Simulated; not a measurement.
A relaxation computed with an electronic-structure code, from input to last step.

```yaml
crystal:
  lattice:
    - [2.1283673533, -2.1319158567, 0.1667589443]
    - [2.1283673533, 2.1319158567, 0.1667589443]
    - [-0.4083184092, 0.0, 5.1997272412]
  atoms:
    - { symbol: Cu, position: [0.0, 0.5, 0.0] }
    - { symbol: Cu, position: [0.5, 0.0, 0.5] }
    - { symbol: O, position: [0.5000490452, 0.4999509548, 0.25] }
    - { symbol: O, position: [0.4999509548, 0.5000490452, 0.75] }
basis:
  ecutwfc: 420
kpoints:
  mp_grid: { grid: [14, 14, 8] }
hamiltonian:
  xc: pbe
scf:
  occupations: { method: gaussian, width: 0.1 }
output:
  forces: true
  stress: true
  eigenvalues: true
  write_density: true
  write_potential: true
  elf: true
  volumetric_format: npy
relax:
  adjacent_minimum: "off"
  f_tol: 0.01
  max_steps: 30
  cell: { stress_tol: 0.1, fix: [volume] }
```

```bash
dft run input.yaml --threads 1 --pin off --max-ram 2560MiB --backend cpu --events-out ev --progress --plain --runs-dir out
```

These are results of DFT PBE, scalar-relativistic, plane waves, PAW, not measurements.

The volume is held at 1.06 times that of the relaxed cell.

Of 4 frames 3 are shown, positions in Å and forces in eV/Å; the SCF threshold varies from step to step. Steps run on the plane waves of an earlier cell, with a Pulay correction in the pressure. The basis is chosen afresh for the last frame, the zero of the energies, and at times for earlier ones too; energy and pressure step there, also at an unchanged geometry.

```xyz
4
Lattice="2.1284 -2.1319 0.1668 2.1284 2.1319 0.1668 -0.4083 0.0000 5.1997" Properties=species:S:1:pos:R:3:forces:R:3 pbc="T T T" step=1 free_energy_over_end_meV_per_atom=0.36 pressure_GPa=-7.35
Cu    1.0642    1.0660    0.0834    0.0000    0.0000    0.0000
Cu    0.8600   -1.0660    2.6832    0.0000    0.0000    0.0000
O     2.0263   -0.0002    1.4667    0.0000    0.0003    0.0000
O     1.8221    0.0002    4.0666    0.0000   -0.0003    0.0000
4
Lattice="2.1331 -2.1373 0.1672 2.1331 2.1373 0.1672 -0.4063 0.0000 5.1751" Properties=species:S:1:pos:R:3:forces:R:3 pbc="T T T" step=2 free_energy_over_end_meV_per_atom=0.03 pressure_GPa=-7.12
Cu    1.0665    1.0687    0.0836    0.0000    0.0000    0.0000
Cu    0.8634   -1.0687    2.6711    0.0000    0.0000    0.0000
O     2.0315   -0.0002    1.4609    0.0000    0.0002    0.0000
O     1.8283    0.0002    4.0485    0.0000   -0.0002    0.0000
4
Lattice="2.1345 -2.1396 0.1673 2.1345 2.1396 0.1673 -0.4055 0.0000 5.1663" Properties=species:S:1:pos:R:3:forces:R:3 pbc="T T T" step=4 free_energy_over_end_meV_per_atom=0.00 pressure_GPa=-7.04
Cu    1.0672    1.0698    0.0837    0.0000    0.0000    0.0000
Cu    0.8645   -1.0698    2.6668    0.0000    0.0000    0.0000
O     2.0331   -0.0001    1.4589    0.0000    0.0001    0.0000
O     1.8303    0.0001    4.0420    0.0000   -0.0001    0.0000
```

The run took 2.3 min on 1 thread of Arm Neoverse V1 (shared host), peak memory 0.69 GiB.

Spin polarisation was left out, and a magnetic state may lie lower.